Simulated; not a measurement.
A run of the program is set up as follows.

File input.yaml:

```yaml
crystal:
  lattice:
    - [3.2671707815, 0.0, 0.0]
    - [-1.6335853908, 2.8294528953, 0.0]
    - [0.0, 0.0, 3.21706211]
  atoms:
    - { symbol: Ti, position: [0.6666666667, 0.3333333333, 0.0] }
    - { symbol: S, position: [0.0, 0.0, 0.5] }
hamiltonian:
  xc: pbe
  pseudopotentials: { kind: paw, source: jth }
  dispersion: d4
kpoints:
  mp_grid: { grid: [9, 9, 8] }
scf:
  occupations: { method: fixed }
  n_extra_bands: 14
output:
  eigenvalues: true
  wannier:
    kmesh: [6, 6, 6]
    projections: [{ site: 1, l: p }, { site: 0, l: d }]
    minimise: true
    write_xyz: true
    disentanglement: { window: [4.5, 26.0], frozen_window: [6.0, 14.3] }
  write_density: true
  write_potential: true
  elf: true
  volumetric_format: npy
```

Contents of wannier.win:

```
! dft wannier90 interface
! projections by site (counted from 0) and shell: 1 3P, 0 3D
! states of the run's bands (counted from 1): 1-18
num_bands = 18
num_wann  = 8
num_iter  = 2000
dis_win_min = 4.5
dis_win_max = 26.0
dis_froz_min = 6.0
dis_froz_max = 14.3
dis_num_iter = 10000
guiding_centres = true
write_xyz = true

begin unit_cell_cart
Ang
        3.267170781510821   2.8867456340372668e-11                      0.0
      -1.6335853907804105       2.8294528952761953                      0.0
                      0.0                      0.0               3.21706211
end unit_cell_cart

begin atoms_frac
Ti        0.6666666666666666       0.3333333333333333                      0.0
S    -2.7755575615628914e-17                      0.0                      0.5
end atoms_frac

mp_grid = 6 6 6

begin kpoints
                      0.0                      0.0                      0.0
                      0.0                      0.0      0.16666666666666666
                      0.0                      0.0       0.3333333333333333
                      0.0                      0.0                      0.5
                      0.0                      0.0       0.6666666666666666
                      0.0                      0.0       0.8333333333333334
[... 208 lines left out ...]
       0.8333333333333334       0.8333333333333334       0.6666666666666666
       0.8333333333333334       0.8333333333333334       0.8333333333333334
end kpoints

fermi_energy = 13.843418477899625

begin projections
f=-2.7755575615628914e-17,0.0,0.5: p
f=0.6666666666666666,0.3333333333333333,0.0: d
end projections
```

Contents of wannier_centres.xyz:

```xyz
10
Wannier centres, written by dft wannier90 interface
X         -0.00000017       0.00000424       1.60853106
X          0.00060053       0.03604009       1.60853106
X         -0.00057937      -0.03669889       1.60853105
X          1.49044919       1.02588728       0.00000000
X          1.63358706       0.93811701       0.00000000
X          1.63358350       0.94824006      -0.00000000
X          1.63358219       0.77750451       0.00000000
X          1.77673008       1.02589598      -0.00000000
Ti         1.63358539       0.94315097       0.00000000
S         -0.00000000      -0.00000000       1.60853106
```

Potentials or basis: JTH PAW.

The run is started by

```sh
$ dft run input.yaml --threads 1 --pin off --max-ram 2560MiB --backend cpu --events-out ev --progress --plain --runs-dir out
```

Problem. Predict the total Wannier spread.

Solution. 10.37 Å² over 8 functions.

Problem. What does it give for the band gap on the k mesh?

Solution. None (metal or under the smearing width).

Wannier centres (Å) and spreads (Å²):
```csv
function,x,y,z,spread
1,1.634,0.948,0.000,0.943
2,1.634,0.938,0.000,0.943
3,1.490,1.026,0.000,1.292
4,1.777,1.026,0.000,1.292
5,1.634,0.777,0.000,1.292
6,0.001,0.036,1.609,1.504
7,-0.001,-0.037,1.609,1.504
8,0.000,0.000,1.609,1.599
```

Time and hardware: the run behind this (2 atoms in its input) took 33 s of wall time on one thread of Arm Neoverse V1, with a peak memory of 0.52 GiB. The host was shared, and the program was a development build.
